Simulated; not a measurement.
## Ti$_{2}$Pd: what symmetry allows forces and stress to be

```xyz
3
Lattice="-1.5450 1.5450 5.0270 1.5450 -1.5450 5.0270 1.5450 1.5450 -5.0270" Properties=species:S:1:pos:R:3 pbc="T T T"
Ti    0.0000    0.1500    3.4184
Ti    0.0000    0.0000    6.6356
Pd    0.0000    0.0000    0.0000
```

Theory: DFT PBE, scalar-relativistic, plane waves, PAW.

Plane waves to 420 eV, a k mesh through Γ of 16×16×16 on the computed 3-atom cell and Gaussian smearing (0.10 eV); no spin polarisation.

This distorted cell has space group Cm, with 2 operations.

Q: Without a calculation: in which directions can each atom feel a force?

A: A force must be left unchanged by every operation that keeps its atom in place, so it lies in the space that those operations leave fixed. Atoms that the group maps onto each other feel forces of one size.
| atom | site symmetry | operations at the site | equivalent to atom | allowed force (Cartesian) |
| --- | --- | --- | --- | --- |
| Ti1 | m | 2 | 1 | in the plane normal to (1.00, 0.00, 0.00) |
| Ti2 | m | 2 | 2 | in the plane normal to (1.00, 0.00, 0.00) |
| Pd3 | m | 2 | 3 | in the plane normal to (1.00, 0.00, 0.00) |

That leaves 6 independent force components of 9, tied by 2 conditions that the forces sum to zero, so 4 remain. A relaxation in this cell that keeps the symmetry moves the atoms in these directions alone.

Q: And the stress tensor?

A: It must be invariant under the point group, which leaves 4 independent components: xz, xy vanish.

Q: Do the computed values obey this?

A: Yes. Forces (eV/Å):
```
Ti1  0.000 -0.937 -0.698
Ti2  0.000  0.596  0.646
Pd3  0.000  0.341  0.052
```

Stress (GPa, compression positive, xx yy zz yz xz xy): 3.56 3.51 2.36 -1.10 0.00 0.00. The program imposes the same operations on density, forces and stress, so this confirms the analysis and is no independent test of the calculation.

The PBE single point behind this (3 atoms in its input) took 56 s (wall time) on one thread (processor not recorded). The program was a development build.
